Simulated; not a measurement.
Theory: DFT PBE, scalar-relativistic, plane waves, PAW. Settings: cutoff 420 eV, Γ-centred meshes no coarser than 0.19 Å⁻¹ for metals and 0.3 Å⁻¹ for insulators (2π included), Gaussian smearing.

All energies are static (0 K, no zero-point motion). The comparison covers the computed candidates alone. For metals, differences of a few meV/atom aren't resolved. No run is spin-polarised.

4 distinct structures were compared, and only named types are asked about.

**Question.** Which is lower for BPd₃, the A15 or the Cu3Au (L1_2) structure, and by how much?

**Answer.** The Cu3Au (L1_2) structure, by 231 meV/atom. It takes 13.4 Å³/atom against 13.8.

**Question.** Which is lower for BPd₃, the Li3N or the A15 structure, and by how much?

**Answer.** The Li3N structure, by 291 meV/atom. It takes 15.8 Å³/atom against 13.8.

**Question.** Which is lower for BPd₃, the Cu3Au (L1_2) or the Li3N structure, and by how much?

**Answer.** The Li3N structure, by 60 meV/atom. It takes 15.8 Å³/atom against 13.4.

Run times: 6 of the runs behind this (PBE cell relaxation) took 4.3 s to 4 min of wall time each (median 40 s), on 1 to 4 threads of various Arm Neoverse and Intel Xeon processors (where recorded). Some hosts were shared, so the times are rough. The program was a development build.
